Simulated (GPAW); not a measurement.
# Cu (Fm-3m) in GPAW: notebook, part 2 of 3

GPAW 26.7.0.

**4. One-shot levels on a semilocal density, LDA**

The input, run.py:

```python
import numpy as np
import spglib
from ase import Atoms
from ase.dft.bandgap import bandgap
from ase.io import read, write
from ase.units import GPa
from gpaw import GPAW, PW
from gpaw.hybrids import NonSelfConsistentHybridXCCalculator
from gpaw.hybrids.energy import non_self_consistent_energy

atoms = read('Cu.cif')
cell, positions, numbers = spglib.find_primitive(
    (atoms.cell[:], atoms.get_scaled_positions(), atoms.numbers), symprec=1e-4)
atoms = Atoms(numbers, cell=cell, scaled_positions=positions, pbc=True)

calc = GPAW(mode=PW(500),
            xc='LDA',
            kpts={'size': (8, 8, 8), 'gamma': True},
            occupations={'name': 'fermi-dirac', 'width': 0.05},
            nbands=16,
            convergence={'density': 1e-05, 'energy': 1e-05, 'bands': 12, 'eigenstates': 1e-07},
            maxiter=150,
            txt='gpaw.txt')
atoms.calc = calc
energy = atoms.get_potential_energy()
forces = atoms.get_forces()
stress = atoms.get_stress()
calc.write('gs.gpw')
write('result.traj', atoms)
print(f'Energy: {energy:.6f} eV')
print('Forces (eV/A):')
print(forces.round(4))
print('Stress (GPa):', (stress / GPa).round(3))
print('Fermi level:', round(calc.get_fermi_level(), 4), 'eV')
print(f'Gap: {bandgap(calc)[0]:.4f} eV, direct: {bandgap(calc, direct=True)[0]:.4f} eV')

for xc in ['HSE06', 'PBE0', 'EXX']:
    e = non_self_consistent_energy(calc, xc).sum()
    print(f'{xc} energy on these orbitals: {e:.6f} eV')
    nsc = NonSelfConsistentHybridXCCalculator.from_dft_calculation(
        calc.dft, xc, log=f'levels-{xc}.txt')
    dft_skn, hyb_skn = nsc.calculate(calc.dft.ibzwfs, 0, 12)
    np.savetxt(f'levels-{xc}.dat', hyb_skn.reshape((-1, hyb_skn.shape[-1])), fmt='%.4f')
```

Cu.cif is that of step 3.

Potentials or basis: the program's PAW data sets (release 1.2.1) made for this functional, pw.

On the command line:

```
$ OMP_NUM_THREADS=1 python run.py
```

gpaw.txt:

```text
__  _  _
 | _ |_)|_||  |
 |__||  | ||/\| - 26.7.0

Input parameters:
  mode=PW(ecut=500.0),
  convergence={'density': 1e-05, 'energy': 1e-05, 'bands': 12, 'eigenstates': 1e-07},
  kpts=MonkhorstPack(size=(8, 8, 8), gamma=True),
  maxiter=150,
  nbands=16,
  occupations=Occupations(name='fermi-dirac', width=0.05),
  xc=XC(name='LDA')

Diagonalizing LCAO Hamiltonian
Converting LCAO to pw mode

       Cu

Atoms  # Å, Bohr magnetons
|   | symbol |        x |        y |        z |    initial magnetic moments |
|---|--------|----------|----------|----------|-----------------------------|
| 0 |     Cu | 0.000000 | 0.000000 | 0.000000 | ( 0.0000,  0.0000,  0.0000) |

Unit cell  # Å
| periodic |        x |        y |        z |  lengths |    angles |
|----------|----------|----------|----------|----------|-----------|
|      yes | 0.000000 | 1.807500 | 1.807500 | 2.556191 | 60.000000 |
|      yes | 1.807500 | 0.000000 | 1.807500 | 2.556191 | 60.000000 |
|      yes | 1.807500 | 1.807500 | 0.000000 | 2.556191 | 60.000000 |

Number of symmetries: 48
Symmetry operations  # r_c * U_cc + t_c -> r_c
|    | kind |            matrix            |
|----|------|------------------------------|
|  0 |  σ   |  1, 0, 0,  1, 0,-1,  1,-1, 0 |
|  1 |  C2  |  1, 0, 0,  1,-1, 0,  1, 0,-1 |
|  2 |  E   |  1, 0, 0,  0, 1, 0,  0, 0, 1 |
|  3 |  σ   |  1, 0, 0,  0, 0, 1,  0, 1, 0 |
|  4 |  C4  |  1, 0,-1,  1, 0, 0,  1,-1, 0 |
|  5 |  S6  |  1, 0,-1,  1,-1, 0,  1, 0, 0 |
|  6 |  σ   |  1, 0,-1,  0, 1,-1,  0, 0,-1 |
|  7 |  C3  |  1, 0,-1,  0, 0,-1,  0, 1,-1 |
|  8 |  S6  |  1,-1, 0,  1, 0, 0,  1, 0,-1 |
[... 145 lines left out ...]
maximum number of iterations: 150

SCF iterations
|iter     | |      energy | eigst |  dens |
|---------|-|-------------|-------|-------|
|iter:   1| |   -5.647192 | +2.05 |       |
|iter:   2| |   -5.231259 | -0.27 | -0.87 |
|iter:   3| |   -4.623315 | -1.18 | -0.98 |
|iter:   4| |   -4.609262 | -3.28 | -1.77 |
|iter:   5| |   -4.599329 | -3.25 | -1.96 |
|iter:   6| |   -4.599340 | -5.35 | -3.57 |
|iter:   7| |   -4.599341c| -5.72 | -3.78 |
|iter:   8| |   -4.599341c| -7.02c| -4.38 |
|iter:   9| |   -4.599340c| -7.19c| -4.72 |
|iter:  10| |   -4.599340c| -8.34c| -5.57c|

Converged in 10 steps
Energy contributions relative to reference atoms: (reference = -44951.097047)

Energy contributions:
  Kinetic:         -12.659622
  Coulomb:           9.930482
  Zero:              0.024470
  External:          0.000000
  Xc:               -1.892319
  Entropy:          -0.004700
  Spinorbit:         0.000000
  ----------------------------
  Free energy:      -4.601690
  Extrapolated:     -4.599340

dipole moment: (-7.920934, -7.920934, -7.920934)  # |e|*Ang

Fermi level: 7.539
Eigenvalues  # (at kpt = [0.000, 0.000, 0.000])
| band index |      eig [eV] | occ [0-2] |
|------------|---------------|-----------|
|          0 |        -1.775 |     2.000 |
|          1 |         4.562 |     2.000 |
|          2 |         4.562 |     2.000 |
|          3 |         4.562 |     2.000 |
|          4 |         5.400 |     2.000 |
|          5 |         5.400 |     2.000 |
|          6 |        30.965 |     0.000 |
|          7 |        33.019 |     0.000 |
|          8 |        33.019 |     0.000 |
|          9 |        33.019 |     0.000 |
|         10 |        35.243 |     0.000 |
|         11 |        35.243 |     0.000 |
|         12 |        35.243 |     0.000 |
|         13 |        39.371 |     0.000 |
|        ... |               |           |
|         15 |        44.324 |     0.000 |

No gap
No difference between direct/indirect transitions

Forces  # eV/Ang
|       x |        y |        z |
|---------|----------|----------|
| 0.00000 | -0.00000 | -0.00000 |  # Cu   0

Stress tensor  # eV/Ang^3
|         x |         y |         z |
|-----------|-----------|-----------|
|  0.073402 |  0.000000 | -0.000000 |
|  0.000000 |  0.073402 | -0.000000 |
| -0.000000 | -0.000000 |  0.073402 |

# Writing to gs.gpw (mode='')
```

Results:

* Free energy: -4.6017 eV
* Pressure: -11.8 GPa
* Band gap on the k mesh: none (metal or under the smearing width)

Caveat: the k mesh is coarse (spacing up to 0.38 Å⁻¹), so the values aren't converged; with these Cu and Au data sets, volumes or pressures lay over 1.5 % or 2 GPa off other programs in two to four cells of ten; the cutoff is short for stress and forces, so pressures can be off by a GPa or more; one-shot exact exchange on a metal's smeared states is rough.

**5. Equation of state, LDA**

The input, run.py:

```python
from ase.eos import EquationOfState
from ase.io import Trajectory, read
from ase.units import GPa
from gpaw import GPAW, PW, setup_paths

setup_paths.insert(0, '.')

atoms = read('Cu.cif')

traj = Trajectory('eos.traj', 'w')
volumes, energies = [], []
for x in [0.94, 0.96, 0.98, 1.0, 1.02, 1.04, 1.06]:
    a = atoms.copy()
    a.set_cell(atoms.cell * x**(1 / 3), scale_atoms=True)
    calc = GPAW(mode=PW(600),
                xc='LDA',
                kpts={'size': (13, 13, 13), 'gamma': True},
                occupations={'name': 'fermi-dirac', 'width': 0.05},
                nbands=14,
                convergence={'density': 1e-05, 'energy': 1e-05},
                maxiter=150,
                txt=f'eos-{x:.2f}.txt')
    a.calc = calc
    energies.append(a.get_potential_energy(force_consistent=True))
    volumes.append(a.get_volume())
    p = -a.get_stress()[:3].mean() / GPa
    calc.write(f'eos-{x:.2f}.gpw')
    traj.write(a)
    print(f'{x:.2f} {volumes[-1]:10.4f} A^3 {energies[-1]:14.6f} eV {p:9.3f} GPa', flush=True)

v0, e0, B = EquationOfState(volumes, energies, eos='birchmurnaghan').fit()
print(f'V0 = {v0:.4f} A^3, E0 = {e0:.6f} eV, B0 = {B / GPa:.2f} GPa')
```

The input, Cu.cif:

```cif
data_Cu
_cell_length_a 2.55619101
_cell_length_b 2.55619101
_cell_length_c 2.55619101
_cell_angle_alpha 60.00000000
_cell_angle_beta 60.00000000
_cell_angle_gamma 60.00000000
_space_group_name_H-M_alt 'P1'
_space_group_name_Hall 'P 1'
_space_group_IT_number 1
loop_
_space_group_symop_operation_xyz
'x,y,z'
loop_
_atom_site_label
_atom_site_type_symbol
_atom_site_symmetry_multiplicity
_atom_site_Wyckoff_symbol
_atom_site_fract_x
_atom_site_fract_y
_atom_site_fract_z
_atom_site_occupancy
Cu1 Cu 1 a 0.0000000000 0.0000000000 0.0000000000 1
```

Potentials or basis: PAW data sets generated in the run's folder for this functional, pw.

On the command line:

```
$ gpaw-setup -f LDA Cu
$ OMP_NUM_THREADS=1 python run.py
```

What it wrote:

```text
__  _  _
 | _ |_)|_||  |
 |__||  | ||/\| - 26.7.0

Input parameters:
  mode=PW(ecut=600.0),
  convergence={'density': 1e-05, 'energy': 1e-05},
  kpts=MonkhorstPack(size=(13, 13, 13), gamma=True),
  maxiter=150,
  nbands=14,
  occupations=Occupations(name='fermi-dirac', width=0.05),
  xc=XC(name='LDA')

Diagonalizing LCAO Hamiltonian
Converting LCAO to pw mode

       Cu

Atoms  # Å, Bohr magnetons
|   | symbol |        x |        y |        z |    initial magnetic moments |
|---|--------|----------|----------|----------|-----------------------------|
| 0 |     Cu | 0.000000 | 0.000000 | 0.000000 | ( 0.0000,  0.0000,  0.0000) |

Unit cell  # Å
| periodic |        x |        y |        z |  lengths |    angles |
|----------|----------|----------|----------|----------|-----------|
|      yes | 2.504009 | 0.000000 | 0.000000 | 2.504009 | 60.000000 |
|      yes | 1.252005 | 2.168536 | 0.000000 | 2.504009 | 60.000000 |
|      yes | 1.252005 | 0.722845 | 2.044515 | 2.504009 | 60.000000 |

Number of symmetries: 48
Symmetry operations  # r_c * U_cc + t_c -> r_c
|    | kind |            matrix            |
|----|------|------------------------------|
|  0 |  σ   |  1, 0, 0,  1, 0,-1,  1,-1, 0 |
|  1 |  C2  |  1, 0, 0,  1,-1, 0,  1, 0,-1 |
|  2 |  E   |  1, 0, 0,  0, 1, 0,  0, 0, 1 |
|  3 |  σ   |  1, 0, 0,  0, 0, 1,  0, 1, 0 |
|  4 |  C4  |  1, 0,-1,  1, 0, 0,  1,-1, 0 |
|  5 |  S6  |  1, 0,-1,  1,-1, 0,  1, 0, 0 |
|  6 |  σ   |  1, 0,-1,  0, 1,-1,  0, 0,-1 |
|  7 |  C3  |  1, 0,-1,  0, 0,-1,  0, 1,-1 |
|  8 |  S6  |  1,-1, 0,  1, 0, 0,  1, 0,-1 |
|  9 |  C4  |  1,-1, 0,  1, 0,-1,  1, 0, 0 |
| 10 |  C3  |  1,-1, 0,  0,-1, 1,  0,-1, 0 |
| 11 |  σ   |  1,-1, 0,  0,-1, 0,  0,-1, 1 |
| 12 |  σ   |  0, 1, 0,  1, 0, 0,  0, 0, 1 |
| 13 |  C4  |  0, 1, 0,  0, 1,-1, -1, 1, 0 |
| 14 |  C3  |  0, 1, 0,  0, 0, 1,  1, 0, 0 |
| 15 |  S6  |  0, 1, 0, -1, 1, 0,  0, 1,-1 |
| 16 |  C2  |  0, 1,-1,  1, 0,-1,  0, 0,-1 |
| 17 |  σ   |  0, 1,-1,  0, 1, 0, -1, 1, 0 |
| 18 |  S4  |  0, 1,-1,  0, 0,-1,  1, 0,-1 |
| 19 |  C4  |  0, 1,-1, -1, 1, 0,  0, 1, 0 |
| 20 |  C3  |  0, 0, 1,  1, 0, 0,  0, 1, 0 |
| 21 |  σ   |  0, 0, 1,  0, 1, 0,  1, 0, 0 |
| 22 |  S6  |  0, 0, 1,  0,-1, 1, -1, 0, 1 |
| 23 |  C4  |  0, 0, 1, -1, 0, 1,  0,-1, 1 |
| 24 |  S4  |  0, 0,-1,  1, 0,-1,  0, 1,-1 |
| 25 |  C3  |  0, 0,-1,  0, 1,-1,  1, 0,-1 |
| 26 |  C2  |  0, 0,-1,  0,-1, 0, -1, 0, 0 |
| 27 |  S6  |  0, 0,-1, -1, 0, 0,  0,-1, 0 |
| 28 |  S4  |  0,-1, 1,  1,-1, 0,  0,-1, 0 |
| 29 |  C4  |  0,-1, 1,  0, 0, 1, -1, 0, 1 |
| 30 |  C2  |  0,-1, 1,  0,-1, 0,  1,-1, 0 |
| 31 |  σ   |  0,-1, 1, -1, 0, 1,  0, 0, 1 |
| 32 |  C3  |  0,-1, 0,  1,-1, 0,  0,-1, 1 |
| 33 |  S6  |  0,-1, 0,  0, 0,-1, -1, 0, 0 |
| 34 |  S4  |  0,-1, 0,  0,-1, 1,  1,-1, 0 |
| 35 |  C2  |  0,-1, 0, -1, 0, 0,  0, 0,-1 |
| 36 |  C2  | -1, 1, 0,  0, 1, 0,  0, 1,-1 |
| 37 |  S6  | -1, 1, 0,  0, 1,-1,  0, 1, 0 |
| 38 |  S4  | -1, 1, 0, -1, 0, 1, -1, 0, 0 |
| 39 |  C3  | -1, 1, 0, -1, 0, 0, -1, 0, 1 |
| 40 |  S6  | -1, 0, 1,  0, 0, 1,  0,-1, 1 |
| 41 |  C2  | -1, 0, 1,  0,-1, 1,  0, 0, 1 |
| 42 |  C3  | -1, 0, 1, -1, 1, 0, -1, 0, 0 |
| 43 |  S4  | -1, 0, 1, -1, 0, 0, -1, 1, 0 |
| 44 |  C2  | -1, 0, 0,  0, 0,-1,  0,-1, 0 |
| 45 |  i   | -1, 0, 0,  0,-1, 0,  0, 0,-1 |
| 46 |  σ   | -1, 0, 0, -1, 1, 0, -1, 0, 1 |
| 47 |  C2  | -1, 0, 0, -1, 0, 1, -1, 1, 0 |

BZ-sampling:
  Number of BZ points: 2197
  Number of IBZ points: 84

  Monkhorst-Pack size: [13, 13, 13]
  Monkhorst-Pack shift: [0, 0, 0]

K-points  # in reciprocal-cell coordinates
|     |                                coordinates |     weight |
|-----|--------------------------------------------|------------|
|   0 | (  0.00000000,   0.00000000,   0.00000000) | 0.00045517 |
|   1 | (  0.07692308,   0.07692308,   0.00000000) | 0.00273100 |
|   2 | (  0.07692308,   0.07692308,   0.07692308) | 0.00364133 |
|   3 | (  0.15384615,   0.07692308,   0.07692308) | 0.00546199 |
|   4 | (  0.15384615,   0.15384615,   0.00000000) | 0.00273100 |
|   5 | (  0.15384615,   0.15384615,   0.07692308) | 0.01092399 |
|   6 | (  0.15384615,   0.15384615,   0.15384615) | 0.00364133 |
|   7 | (  0.23076923,   0.15384615,   0.07692308) | 0.01092399 |
|   8 | (  0.23076923,   0.15384615,   0.15384615) | 0.01092399 |
|   9 | (  0.23076923,   0.23076923,   0.00000000) | 0.00273100 |
| ... |                                            |            |
|  83 | (  0.46153846,   0.46153846,   0.46153846) | 0.00364133 |

Plane wave coefficients: 381
Cutoff: 600.0 eV

Spin-components: 1 (collinear spins)
Bands:           14
Projectors:      6
Spin-degeneracy: 2
Datatype:        complex128

Parallelization:
  kpt:    1
  domain: 1
  band:   1

Density:
  Valence electrons: 11.0
  Components: 1
  Grid points: [15 15 15]
  Charge: 0.0  # |e|

Potential:
  Grid points: [15 15 15]

species:
  Cu:
    name:    Copper
    Z:       29.0
    valence: 11
    core:    18
    charge:  0.0  # [|e|]
    compensation charges:
      type: gauss
      rc: 0.33  # [Å]
      lmax: 2
    cutoffs:
      filter: 2.06  # [Å]
      core: 2.43  # [Å]
    projectors
    | kind |    occ | energy [eV] | rcut [Å] |
    |------|--------|-------------|----------|
    |   4s |  1.000 |      -4.857 |    1.164 |
    |   4p |  0.000 |      -0.783 |    1.164 |
    |   3d | 10.000 |      -5.325 |    1.058 |
    |    s |        |      22.355 |    1.164 |
    |    p |        |      26.429 |    1.164 |
    |    d |        |      21.887 |    1.058 |

    Using partial waves for Cu as LCAO basis

Reference energy: -44951.097053  # eV

eigensolver:
  PPCG
  Converge bands: occupied
  niter=2

density mixing:
  MSR1-Mixer
  Pratt-step length: 0.05
  Maximum mixing coefficient: 0.75
  Old densities: 10
  SVD Regularization: 0.005
  Good broyden scale: 1.0
  Trust region scale: 1.0
  Backstep threshold: 4.0
  History deletion threshold: 6.0
  Fourier metric: weight=20.0, sigma=0.015

occupation numbers:
  Fermi-Dirac:
    width: 0.0500  # eV

poisson solver:
  ecut: 4800.0  # eV

xc functional:
  name: None

convergence criteria:
- Maximum integral of absolute [dens]ity change: 1e-05 electrons / valence electron
- Maximum [total energy] change in last 3 cyles: 1e-05 eV / valence electron
- Maximum integral of absolute [eigenst]ate change: 4e-08 eV^2 / valence electron
maximum number of iterations: 150

SCF iterations
|iter     | |      energy | eigst |  dens |
|---------|-|-------------|-------|-------|
|iter:   1| |   -5.751525 | -0.37 |       |
|iter:   2| |   -5.343790 | -2.75 | -0.88 |
|iter:   3| |   -4.693974 | -1.66 | -0.98 |
|iter:   4| |   -4.679500 | -4.01 | -1.83 |
|iter:   5| |   -4.669262 | -3.74 | -1.97 |
|iter:   6| |   -4.669275 | -6.19 | -3.59 |
|iter:   7| |   -4.669278c| -6.31 | -3.70 |
|iter:   8| |   -4.669278c| -8.51c| -4.26 |
|iter:   9| |   -4.669278c| -7.63c| -4.75 |
|iter:  10| |   -4.669278c| -8.49c| -5.36c|

Converged in 10 steps
Energy contributions relative to reference atoms: (reference = -44951.097053)

Energy contributions:
  Kinetic:         -10.786916
  Coulomb:           8.488142
  Zero:              0.013437
  External:          0.000000
  Xc:               -2.382614
  Entropy:          -0.002653
  Spinorbit:         0.000000
  ----------------------------
  Free energy:      -4.670604
  Extrapolated:     -4.669278

dipole moment: (-10.999794, -6.350734, -4.490647)  # |e|*Ang

Fermi level: 8.613
Eigenvalues  # (at kpt = [0.000, 0.000, 0.000])
| band index |      eig [eV] | occ [0-2] |
|------------|---------------|-----------|
|          0 |        -1.441 |     2.000 |
|          1 |         5.169 |     2.000 |
|          2 |         5.169 |     2.000 |
|          3 |         5.169 |     2.000 |
|          4 |         6.089 |     2.000 |
|          5 |         6.089 |     2.000 |
|          6 |        32.370 |     0.000 |
|          7 |        34.898 |     0.000 |
|          8 |        34.898 |     0.000 |
|          9 |        34.898 |     0.000 |
|         10 |        37.088 |     0.000 |
|         11 |        37.088 |     0.000 |
|         12 |        37.088 |     0.000 |
|         13 |        41.254 |     0.000 |

No gap
No difference between direct/indirect transitions

Stress tensor  # eV/Ang^3
|        x |        y |        z |
|----------|----------|----------|
| 0.013987 | 0.000000 | 0.000000 |
| 0.000000 | 0.013987 | 0.000000 |
| 0.000000 | 0.000000 | 0.013987 |

# Writing to eos-0.94.gpw (mode='')
```

What came out:

```yaml
Equilibrium_volume: "10.98 Å³/atom (rough: see the caveat)"
Bulk_modulus: 188 GPa (rough)
```

Energy against volume, from the lowest point:
```tsv
volume (Å³/atom)	energy (meV/atom)
11.102	0.00
11.338	5.52
11.574	15.93
11.810	30.63
12.047	49.05
12.283	70.74
12.519	95.30
```

Caveat: with these Cu and Au data sets, volumes or pressures lay over 1.5 % or 2 GPa off other programs in two to four cells of ten; the minimum lies near or beyond the end of the volumes run.

(Part 2 of 3 ends here.)
